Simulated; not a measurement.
**BaF2 (fluorite): the equilibrium volume**

At what volume is BaF2 (fluorite) free of pressure?

Program: an electronic-structure code. Level of theory: DFT PBE, scalar-relativistic, plane waves, PAW. These are calculated values, not measurements.

**Experimental background.**

EXAFS at the Ba L₃ edge on powdered undoped crystal at 300 K gives Ba–F 2.685 Å, Ba–Ba 4.384 Å and third-shell Ba–F 5.141 Å, each ± 0.014 Å and identical to the crystallographic distance tabulated beside it [1]. Thermal expansion and zero-point motion lengthen these distances by roughly 0.4% over a static lattice, or about 0.01 Å in the first shell and 0.02 Å in the third.

In the crossluminescence excitation spectrum of a cleaved single crystal at 300 K, transitions from the Ba 5p core band to the conduction band set in at 18.1 eV [1]. This is not the fundamental gap, which opens from the F 2p states. Spin-orbit splitting raises the upper 5p level, lowering the onset by roughly 0.7 eV relative to a calculation without it; electron–hole attraction lowers it further.

Far-infrared spectra of films on a (111) BaF₂ substrate show the substrate phonon at 186 cm⁻¹ [2], where the transverse optical mode is usually found.

Ellipsometry of an evaporated film about 660 Å thick on chromium gives a best-fit index of 1.456 ± 0.002 at the mercury green line [3], lower than the index of the bulk crystal by roughly 0.02.

Sources

[1] "Effect of local environment on crossluminescence kinetics in SrF2:Ba and CaF2:Ba solid solutions" (2015, arXiv:1506.02325)
[2] "Interband absorption edge in topological insulators Bi$_2$(Te$_{1-x}$Se$_x$)$_3$" (2017, arXiv:1711.08177)
[3] "Treasure of the Past VII: Measurement of the Thickness and Refractive Index of Very Thin Films and the Optical Properties of Surfaces by Ellipsometry" (2001, doi:10.6028/jres.106.025)

The runs below aren't set against these values.

**1. The structure to begin with**

Symmetry: Fm-3m, No. 225, cubic system. The conventional cell has a = 6.221 Å, b = 6.221 Å, c = 6.221 Å, α = 90.00°, β = 90.00°, γ = 90.00°. Ba (site symmetry m-3m) is surrounded by 8 F at 2.69 Å. Around F (site symmetry -43m) lie 4 Ba at 2.69 Å.

Structure file:

```
CELL_PARAMETERS angstrom
0.00000 3.11035 3.11035
3.11035 0.00000 3.11035
3.11035 3.11035 0.00000
ATOMIC_POSITIONS crystal
Ba 0.00000 0.00000 0.00000
F 0.25000 0.25000 0.25000
F 0.75000 0.75000 0.75000
```

**2. At the starting volume**

File input.yaml:

```yaml
crystal:
  lattice:
    - [0.0, 3.1103474992, 3.1103474992]
    - [3.1103474992, 0.0, 3.1103474992]
    - [3.1103474992, 3.1103474992, 0.0]
  atoms:
    - { symbol: Ba, position: [0.0, 0.0, 0.0] }
    - { symbol: F, position: [0.25, 0.25, 0.25] }
    - { symbol: F, position: [0.75, 0.75, 0.75] }
basis:
  ecutwfc: 420
  ecutrho_ratio: 4
kpoints:
  mp_grid: { grid: [10, 10, 10] }
hamiltonian:
  xc: pbe
scf:
  occupations: { method: gaussian, width: 0.05 }
output:
  forces: true
  stress: true
  eigenvalues: true
```

Command:

```console
$ dft run input.yaml --threads 8 --pin off --max-ram 15360MiB --backend cpu --events-out ev --progress --plain --runs-dir out
```

Log:

```text
Warning: RAYON_NUM_THREADS=8 ignored (pool sized by the plan → 8); use --threads N
Engine: dft, aarch64-unknown-linux-gnu
Pseudopotentials: kind: paw
Pseudopotential: Ba, paw, valence charge 10, recommended cutoff 420 eV (normal), Ba.paw
Pseudopotential: F, paw, valence charge 7, recommended cutoff 420 eV (normal), F.paw
Functional definition: PBE
  parameter kappa = 0.804
  parameter beta = 0.06672455060314922
  exchange = pbe_x(kappa = kappa, mu = beta*pi^2/3)
  correlation = pbe_c(beta = beta)
Crystal: 3 atoms, lattice volume = 60.181 Å³
Basis set: ecut = 420 eV, 1243 PW (Γ), exchange–correlation on 60×60×60 points (8 copies of the dense FFT grid, shifted against one another)
Bands: 16, of which v1, the nominal top of the filled ones, is band 12 counted from 1 (11 counted from 0)
Symmetry: 48 space group operations
Space group: Fm-3m (ITA 225), of the structure as read, at distance tolerance 3.9e-5 Å
k-points: 47 of 1000
Non-local potential: Ba, projectors of the file, l = 0: 3, l = 1: 2, l = 2: 2, l = 3: 2
Non-local potential: F, projectors of the file, l = 0: 2, l = 1: 2, l = 2: 1
PAW form: soft (Blöchl's): semilocal exchange-correlation on the pseudo side does not see the compensation charge
PAW one-centre angular grid: Ba, 194 points (default); XC on 64 Gauss nodes
PAW one-centre angular grid: F, 110 points (default); XC on 64 Gauss nodes
Initial density: superposition of atomic densities (neutral atoms: chi_scale 0, normalization atom), corrected by the library's trained network
Initial wavefunctions: pseudopotential atomic-orbital guess
Functional: x = pbe(κ = 0.804, μ = 0.2195149727645171), c = pbe(β = 0.06672455060314922)
SCF iter   1: F=—  HF=-7572.407282 eV  |F-HF|=—  |Δ(HF+E_count)|=         —  Δρ=6.93e-4  dr2=2.60e-4  ethr=1.77e-3  ⟨swp⟩=7.5  Hψ=5197  notcnv=0
preconditioner: auto → none  [insulator: Δε(μ)=6.782 eV  Ē_g=16.694 eV  σ=0.050 eV  W_gap=1.00  n_scr=14 (ndim 8)  ℏωp=23.4 eV  f_vac=0.138  D(μ)=0.00/eV (n_scr^D=0)  ε∞_Penn≈3.0]
SCF iter   2: F=—  HF=-7572.407841 eV  |F-HF|=—  |Δ(HF+E_count)|=   5.59e-4  Δρ=1.02e-3  dr2=4.21e-4  ethr=1.08e-6  ⟨swp⟩=2.0  Hψ=1765  notcnv=0
SCF iter   3: F=—  HF=-7572.407786 eV  |F-HF|=—  |Δ(HF+E_count)|=   5.59e-5  Δρ=2.62e-4  dr2=2.85e-5  ethr=1.08e-6  ⟨swp⟩=2.0  Hψ=1033  notcnv=0
SCF iter   4: F=—  HF=-7572.407958 eV  |F-HF|=—  |Δ(HF+E_count)|=   1.73e-4  Δρ=1.55e-4  dr2=1.25e-5  ethr=1.19e-7  ⟨swp⟩=2.5  Hψ=1298  notcnv=0
SCF iter   5: F=—  HF=-7572.407956 eV  |F-HF|=—  |Δ(HF+E_count)|=   1.81e-6  Δρ=6.60e-5  dr2=2.11e-6  ethr=5.21e-8  ⟨swp⟩=2.7  Hψ=1015  notcnv=0
SCF iter   6: F=—  HF=-7572.407956 eV  |F-HF|=—  |Δ(HF+E_count)|=   3.82e-7  Δρ=2.66e-5  dr2=3.69e-7  ethr=8.78e-9  ⟨swp⟩=2.4  Hψ=959  notcnv=0
SCF iter   7: F=-7572.407956 eV  HF=-7572.407956 eV  |F-HF|=2.17e-8  |Δ(HF+E_count)|=   9.14e-8  Δρ=6.81e-6  dr2=2.45e-8  ethr=4.17e-10  ⟨swp⟩=6.2  Hψ=3969  notcnv=0
SCF 1 converged in 7 iterations: F = -7572.407956 eV  dr2 = 2.45e-8
SCF converged after 7 iterations
Free energy (F): -7572.407956 eV
Harris-Foulkes:  -7572.407956 eV  (|F-HF|=2.17e-8)
Internal energy: -7572.407956 eV  (E = F + TS)
E sigma→0 (E₀):  -7572.407956 eV
Fermi energy:    6.429687 eV
--- Per-component energies (eV) ---
  E_band       = -103.881457
  E_kinetic    = 583.482025
  E_local      = -1557.044031  (includes V_loc(G=0)·N_el)
  E_nonlocal   = 203.486622
  E_hartree    = 588.424522
  E_xc         = -330.026344
  E_vxc        = -343.099048  (∫ρ·V_xc dr)
  E_paw        = -5626.557809  (= ΣΔE_a)
  E_vpaw       = -167.553765  (= ΣTr[D̂ρ^β])
  E_aug_tail   = 0.004135  (compensation charges beyond the density's cutoff)
  E_ewald      = -1434.177076
  E_smearing   = -0.000000  (= −TS)
  E_closure    = 0.000000  (closes the sum)
  Σ components = -7572.407956   (vs F -7572.407956, Δ=0.00e0)
--- Forces (eV/Å), atoms counted from 1 ---
  atom   1  Ba    -0.00000000     0.00000000     0.00000000
  atom   2  F     -0.00000000    -0.00000000     0.00000000
  atom   3  F     -0.00000000     0.00000000    -0.00000000
  max |Σ_I F_I| component: 9.25e-18 eV/Å
--- Stress (GPa, compression-positive) ---
        0.688395      -0.000000      -0.000000
        0.000000       0.688395      -0.000000
       -0.000000      -0.000000       0.688395
  P = ⅓ Tr σ = 0.6884 GPa (6.884 kbar)
--- Band table (eV; the first three rows and the last of 47) ---
  k-point 0: bands = ["-19.9672", "-15.8778", "-15.8251", "-4.8171", "-4.8171", "-4.8171", "1.5921", "1.5921", "1.5921", "2.9470", "2.9470", "2.9470", "9.8236", "12.2702", "12.2702", "14.4159"]
  k-point 1: bands = ["-19.9488", "-15.8867", "-15.8485", "-4.8356", "-4.8326", "-4.8326", "1.6339", "1.6339", "1.6944", "2.8787", "2.9343", "2.9343", "10.0517", "12.2577", "12.2577", "14.2808"]
  k-point 2: bands = ["-19.8994", "-15.9267", "-15.8945", "-4.8806", "-4.8722", "-4.8722", "1.7408", "1.7408", "1.9617", "2.7195", "2.9041", "2.9041", "10.6303", "12.2371", "12.2371", "13.9606"]
  k-point 46: bands = ["-19.6886", "-16.1167", "-16.0592", "-5.2118", "-5.0133", "-4.8493", "1.8102", "2.4746", "2.6942", "2.6962", "2.7432", "2.8434", "10.5659", "12.6184", "12.9160", "13.2933"]
```

Run time: 0.51 s. Hardware: 8 threads of Arm Neoverse V2, shared host; peak memory 0.39 GiB.

Result: volume 20.060 Å³/atom, pressure 0.69 GPa, mesh gap 6.79 eV.

**3. Volume 20.152 Å³/atom**

Edit input.yaml of step 2 so:

```diff
@@ -2,5 +2,5 @@
   lattice:
-    - [0.0, 3.1103474992, 3.1103474992]
-    - [3.1103474992, 0.0, 3.1103474992]
-    - [3.1103474992, 3.1103474992, 0.0]
+    - [0.0, 3.1150983424, 3.1150983424]
+    - [3.1150983424, 0.0, 3.1150983424]
+    - [3.1150983424, 3.1150983424, 0.0]
   atoms:
```

Command:

```console
$ dft run input.yaml --threads 8 --pin off --max-ram 15360MiB --backend cpu --events-out ev --progress --plain --runs-dir out
```

Log:

```text
Warning: RAYON_NUM_THREADS=8 ignored (pool sized by the plan → 8); use --threads N
Engine: dft, aarch64-unknown-linux-gnu
Pseudopotentials: kind: paw
Pseudopotential: Ba, paw, valence charge 10, recommended cutoff 420 eV (normal), Ba.paw
Pseudopotential: F, paw, valence charge 7, recommended cutoff 420 eV (normal), F.paw
Functional definition: PBE
  parameter kappa = 0.804
  parameter beta = 0.06672455060314922
  exchange = pbe_x(kappa = kappa, mu = beta*pi^2/3)
  correlation = pbe_c(beta = beta)
Crystal: 3 atoms, lattice volume = 60.457 Å³
Basis set: ecut = 420 eV, 1243 PW (Γ), exchange–correlation on 60×60×60 points (8 copies of the dense FFT grid, shifted against one another)
Bands: 16, of which v1, the nominal top of the filled ones, is band 12 counted from 1 (11 counted from 0)
Symmetry: 48 space group operations
Space group: Fm-3m (ITA 225), of the structure as read, at distance tolerance 3.9e-5 Å
k-points: 47 of 1000
Non-local potential: Ba, projectors of the file, l = 0: 3, l = 1: 2, l = 2: 2, l = 3: 2
Non-local potential: F, projectors of the file, l = 0: 2, l = 1: 2, l = 2: 1
PAW form: soft (Blöchl's): semilocal exchange-correlation on the pseudo side does not see the compensation charge
PAW one-centre angular grid: Ba, 194 points (default); XC on 64 Gauss nodes
PAW one-centre angular grid: F, 110 points (default); XC on 64 Gauss nodes
Initial density: superposition of atomic densities (neutral atoms: chi_scale 0, normalization atom), corrected by the library's trained network
Initial wavefunctions: pseudopotential atomic-orbital guess
Functional: x = pbe(κ = 0.804, μ = 0.2195149727645171), c = pbe(β = 0.06672455060314922)
SCF iter   1: F=—  HF=-7572.408283 eV  |F-HF|=—  |Δ(HF+E_count)|=         —  Δρ=7.16e-4  dr2=2.86e-4  ethr=1.77e-3  ⟨swp⟩=7.6  Hψ=5208  notcnv=0
preconditioner: auto → none  [insulator: Δε(μ)=6.761 eV  Ē_g=16.673 eV  σ=0.050 eV  W_gap=1.00  n_scr=14 (ndim 8)  ℏωp=23.4 eV  f_vac=0.138  D(μ)=0.00/eV (n_scr^D=0)  ε∞_Penn≈3.0]
SCF iter   2: F=—  HF=-7572.408857 eV  |F-HF|=—  |Δ(HF+E_count)|=   5.74e-4  Δρ=1.06e-3  dr2=4.51e-4  ethr=1.19e-6  ⟨swp⟩=2.0  Hψ=1765  notcnv=0
SCF iter   3: F=—  HF=-7572.408795 eV  |F-HF|=—  |Δ(HF+E_count)|=   6.22e-5  Δρ=2.67e-4  dr2=2.98e-5  ethr=1.19e-6  ⟨swp⟩=2.0  Hψ=1033  notcnv=0
SCF iter   4: F=—  HF=-7572.408972 eV  |F-HF|=—  |Δ(HF+E_count)|=   1.77e-4  Δρ=1.60e-4  dr2=1.35e-5  ethr=1.24e-7  ⟨swp⟩=2.5  Hψ=1303  notcnv=0
SCF iter   5: F=—  HF=-7572.408970 eV  |F-HF|=—  |Δ(HF+E_count)|=   2.09e-6  Δρ=6.86e-5  dr2=2.30e-6  ethr=5.61e-8  ⟨swp⟩=2.6  Hψ=1015  notcnv=0
SCF iter   6: F=—  HF=-7572.408969 eV  |F-HF|=—  |Δ(HF+E_count)|=   4.30e-7  Δρ=2.79e-5  dr2=4.08e-7  ethr=9.59e-9  ⟨swp⟩=2.4  Hψ=956  notcnv=0
SCF iter   7: F=-7572.408969 eV  HF=-7572.408969 eV  |F-HF|=2.37e-8  |Δ(HF+E_count)|=   1.03e-7  Δρ=7.10e-6  dr2=2.67e-8  ethr=4.17e-10  ⟨swp⟩=3.4  Hψ=3338  notcnv=0
SCF 1 converged in 7 iterations: F = -7572.408969 eV  dr2 = 2.67e-8
SCF converged after 7 iterations
Free energy (F): -7572.408969 eV
Harris-Foulkes:  -7572.408969 eV  (|F-HF|=2.37e-8)
Internal energy: -7572.408969 eV  (E = F + TS)
E sigma→0 (E₀):  -7572.408969 eV
Fermi energy:    6.377882 eV
--- Per-component energies (eV) ---
  E_band       = -104.923683
  E_kinetic    = 583.329348
  E_local      = -1560.250642  (includes V_loc(G=0)·N_el)
  E_nonlocal   = 203.466582
  E_hartree    = 589.550886
  E_xc         = -329.980802
  E_vxc        = -343.035763  (∫ρ·V_xc dr)
  E_paw        = -5626.538663  (= ΣΔE_a)
  E_vpaw       = -167.532404  (= ΣTr[D̂ρ^β])
  E_aug_tail   = 0.004130  (compensation charges beyond the density's cutoff)
  E_ewald      = -1431.989809
  E_smearing   = -0.000000  (= −TS)
  E_closure    = 0.000000  (closes the sum)
  Σ components = -7572.408969   (vs F -7572.408969, Δ=0.00e0)
--- Forces (eV/Å), atoms counted from 1 ---
  atom   1  Ba    -0.00000000     0.00000000    -0.00000000
  atom   2  F      0.00000000     0.00000000     0.00000000
  atom   3  F      0.00000000    -0.00000000    -0.00000000
  max |Σ_I F_I| component: 4.63e-18 eV/Å
--- Stress (GPa, compression-positive) ---
        0.429762      -0.000000       0.000000
        0.000000       0.429762      -0.000000
       -0.000000       0.000000       0.429762
  P = ⅓ Tr σ = 0.4298 GPa (4.298 kbar)
--- Band table (eV; the first three rows and the last of 47) ---
  k-point 0: bands = ["-20.0219", "-15.9122", "-15.8656", "-4.8781", "-4.8781", "-4.8781", "1.5642", "1.5642", "1.5642", "2.9080", "2.9080", "2.9080", "9.7615", "12.2110", "12.2110", "14.3376"]
  k-point 1: bands = ["-20.0039", "-15.9210", "-15.8884", "-4.8962", "-4.8932", "-4.8932", "1.6056", "1.6056", "1.6653", "2.8401", "2.8953", "2.8953", "9.9888", "12.1984", "12.1984", "14.2032"]
  k-point 2: bands = ["-19.9559", "-15.9622", "-15.9311", "-4.9404", "-4.9321", "-4.9321", "1.7113", "1.7113", "1.9292", "2.6816", "2.8648", "2.8648", "10.5658", "12.1775", "12.1775", "13.8850"]
  k-point 46: bands = ["-19.7512", "-16.1478", "-16.0911", "-5.2651", "-5.0708", "-4.9101", "1.7778", "2.4324", "2.6551", "2.6557", "2.7071", "2.8070", "10.5152", "12.5502", "12.8517", "13.2217"]
```

It took 0.5 s on 8 threads of Arm Neoverse V2, shared host; peak memory 0.39 GiB.

Read off: volume 20.152 Å³/atom, pressure 0.43 GPa, gap on the mesh 6.77 eV.

**4. Stepping to 20.311 Å³/atom**

Edit input.yaml of step 3 so:

```diff
@@ -2,5 +2,5 @@
   lattice:
-    - [0.0, 3.1150983424, 3.1150983424]
-    - [3.1150983424, 0.0, 3.1150983424]
-    - [3.1150983424, 3.1150983424, 0.0]
+    - [0.0, 3.1232325923, 3.1232325923]
+    - [3.1232325923, 0.0, 3.1232325923]
+    - [3.1232325923, 3.1232325923, 0.0]
   atoms:
```

Command:

```console
$ dft run input.yaml --threads 8 --pin off --max-ram 15360MiB --backend cpu --events-out ev --progress --plain --runs-dir out
```

Log:

```text
Warning: RAYON_NUM_THREADS=8 ignored (pool sized by the plan → 8); use --threads N
Engine: dft, aarch64-unknown-linux-gnu
Pseudopotentials: kind: paw
Pseudopotential: Ba, paw, valence charge 10, recommended cutoff 420 eV (normal), Ba.paw
Pseudopotential: F, paw, valence charge 7, recommended cutoff 420 eV (normal), F.paw
Functional definition: PBE
  parameter kappa = 0.804
  parameter beta = 0.06672455060314922
  exchange = pbe_x(kappa = kappa, mu = beta*pi^2/3)
  correlation = pbe_c(beta = beta)
Crystal: 3 atoms, lattice volume = 60.932 Å³
Basis set: ecut = 420 eV, 1243 PW (Γ), exchange–correlation on 60×60×60 points (8 copies of the dense FFT grid, shifted against one another)
Bands: 16, of which v1, the nominal top of the filled ones, is band 12 counted from 1 (11 counted from 0)
Symmetry: 48 space group operations
Space group: Fm-3m (ITA 225), of the structure as read, at distance tolerance 3.9e-5 Å
k-points: 47 of 1000
Non-local potential: Ba, projectors of the file, l = 0: 3, l = 1: 2, l = 2: 2, l = 3: 2
Non-local potential: F, projectors of the file, l = 0: 2, l = 1: 2, l = 2: 1
PAW form: soft (Blöchl's): semilocal exchange-correlation on the pseudo side does not see the compensation charge
PAW one-centre angular grid: Ba, 194 points (default); XC on 64 Gauss nodes
PAW one-centre angular grid: F, 110 points (default); XC on 64 Gauss nodes
Initial density: superposition of atomic densities (neutral atoms: chi_scale 0, normalization atom), corrected by the library's trained network
Initial wavefunctions: pseudopotential atomic-orbital guess
Functional: x = pbe(κ = 0.804, μ = 0.2195149727645171), c = pbe(β = 0.06672455060314922)
SCF iter   1: F=—  HF=-7572.408818 eV  |F-HF|=—  |Δ(HF+E_count)|=         —  Δρ=7.32e-4  dr2=3.12e-4  ethr=1.77e-3  ⟨swp⟩=7.7  Hψ=5200  notcnv=0
preconditioner: auto → none  [insulator: Δε(μ)=6.726 eV  Ē_g=16.638 eV  σ=0.050 eV  W_gap=1.00  n_scr=14 (ndim 8)  ℏωp=23.3 eV  f_vac=0.138  D(μ)=0.00/eV (n_scr^D=0)  ε∞_Penn≈3.0]
SCF iter   2: F=—  HF=-7572.409355 eV  |F-HF|=—  |Δ(HF+E_count)|=   5.37e-4  Δρ=1.08e-3  dr2=4.67e-4  ethr=1.30e-6  ⟨swp⟩=2.0  Hψ=1767  notcnv=0
SCF iter   3: F=—  HF=-7572.409293 eV  |F-HF|=—  |Δ(HF+E_count)|=   6.24e-5  Δρ=2.62e-4  dr2=2.99e-5  ethr=1.30e-6  ⟨swp⟩=2.0  Hψ=1033  notcnv=0
SCF iter   4: F=—  HF=-7572.409475 eV  |F-HF|=—  |Δ(HF+E_count)|=   1.82e-4  Δρ=1.72e-4  dr2=1.59e-5  ethr=1.25e-7  ⟨swp⟩=2.2  Hψ=1318  notcnv=0
SCF iter   5: F=—  HF=-7572.409472 eV  |F-HF|=—  |Δ(HF+E_count)|=   2.95e-6  Δρ=7.64e-5  dr2=2.94e-6  ethr=6.64e-8  ⟨swp⟩=2.3  Hψ=991  notcnv=0
SCF iter   6: F=—  HF=-7572.409471 eV  |F-HF|=—  |Δ(HF+E_count)|=   5.98e-7  Δρ=3.10e-5  dr2=5.17e-7  ethr=1.23e-8  ⟨swp⟩=2.4  Hψ=965  notcnv=0
SCF iter   7: F=-7572.409471 eV  HF=-7572.409471 eV  |F-HF|=2.62e-8  |Δ(HF+E_count)|=   1.33e-7  Δρ=7.36e-6  dr2=2.94e-8  ethr=4.17e-10  ⟨swp⟩=3.4  Hψ=3342  notcnv=0
SCF 1 converged in 7 iterations: F = -7572.409471 eV  dr2 = 2.94e-8
SCF converged after 7 iterations
Free energy (F): -7572.409471 eV
Harris-Foulkes:  -7572.409471 eV  (|F-HF|=2.62e-8)
Internal energy: -7572.409471 eV  (E = F + TS)
E sigma→0 (E₀):  -7572.409471 eV
Fermi energy:    6.290262 eV
--- Per-component energies (eV) ---
  E_band       = -106.694364
  E_kinetic    = 583.079454
  E_local      = -1565.726062  (includes V_loc(G=0)·N_el)
  E_nonlocal   = 203.426273
  E_hartree    = 591.477284
  E_xc         = -329.905654
  E_vxc        = -342.931118  (∫ρ·V_xc dr)
  E_paw        = -5626.504599  (= ΣΔE_a)
  E_vpaw       = -167.494665  (= ΣTr[D̂ρ^β])
  E_aug_tail   = 0.004121  (compensation charges beyond the density's cutoff)
  E_ewald      = -1428.260288
  E_smearing   = -0.000000  (= −TS)
  E_closure    = 0.000000  (closes the sum)
  Σ components = -7572.409471   (vs F -7572.409471, Δ=0.00e0)
--- Forces (eV/Å), atoms counted from 1 ---
  atom   1  Ba    -0.00000000     0.00000000     0.00000000
  atom   2  F      0.00000000     0.00000000    -0.00000000
  atom   3  F      0.00000000     0.00000000     0.00000000
  max |Σ_I F_I| component: 1.16e-17 eV/Å
--- Stress (GPa, compression-positive) ---
       -0.000764      -0.000000      -0.000000
        0.000000      -0.000764       0.000000
        0.000000      -0.000000      -0.000764
  P = ⅓ Tr σ = -0.0008 GPa (-0.008 kbar)
--- Band table (eV; the first three rows and the last of 47) ---
  k-point 0: bands = ["-20.1153", "-15.9705", "-15.9339", "-4.9818", "-4.9818", "-4.9818", "1.5168", "1.5168", "1.5168", "2.8419", "2.8419", "2.8419", "9.6562", "12.1101", "12.1101", "14.2045"]
  k-point 1: bands = ["-20.0982", "-15.9792", "-15.9556", "-4.9993", "-4.9964", "-4.9964", "1.5576", "1.5576", "1.6159", "2.7747", "2.8291", "2.8291", "9.8820", "12.0975", "12.0975", "14.0716"]
  k-point 2: bands = ["-20.0524", "-16.0230", "-15.9924", "-5.0423", "-5.0340", "-5.0340", "1.6618", "1.6618", "1.8745", "2.6170", "2.7980", "2.7980", "10.4561", "12.0763", "12.0763", "13.7568"]
  k-point 46: bands = ["-19.8579", "-16.2007", "-16.1454", "-5.3563", "-5.1688", "-5.0137", "1.7229", "2.3610", "2.5855", "2.5905", "2.6461", "2.7450", "10.4291", "12.4344", "12.7424", "13.1001"]
```

It took 0.5 s on 8 threads of Arm Neoverse V2, shared host; peak memory 0.39 GiB.

Result: volume 20.311 Å³/atom, pressure 0.00 GPa, gap on the mesh 6.73 eV.

**5. The way to zero pressure**

| step | level | mesh | relaxed | volume (Å³/atom) | pressure (GPa) |
| --- | --- | --- | --- | --- | --- |
| 2 | PBE | 10×10×10 | nothing | 20.060 | 0.69 |
| 3 | PBE | 10×10×10 | nothing | 20.152 | 0.43 |
| 4 | PBE | 10×10×10 | nothing | 20.311 | 0.00 |

The cell before and after:

| cell as typed | before | after | change |
| --- | --- | --- | --- |
| a (Å) | 4.399 | 4.417 | +0.4 % |
| b (Å) | 4.399 | 4.417 | +0.4 % |
| c (Å) | 4.399 | 4.417 | +0.4 % |
| volume (Å³/atom) | 20.060 | 20.311 | +1.2 % |
| shortest distance (Å) | 2.694 | 2.705 | +0.4 % |
| space group | Fm-3m | Fm-3m | same |

**6. Results**

| quantity | value |
| --- | --- |
| volume | 20.311 Å³/atom |
| pressure | 0.00 GPa |
| conventional cell | a = 6.246 Å, b = 6.246 Å, c = 6.246 Å, α = 90.00°, β = 90.00°, γ = 90.00° |
| gap on the mesh | 6.73 eV |

What this shows: Over the 3 runs shown the cell moved from 20.06 to 20.31 Å³/atom, a change of +1.2 %, where the pressure is zero within 0.01 GPa.

These are semilocal Kohn-Sham gaps, which aren't the measured quantity. Such gaps usually fall short of the measured ones.
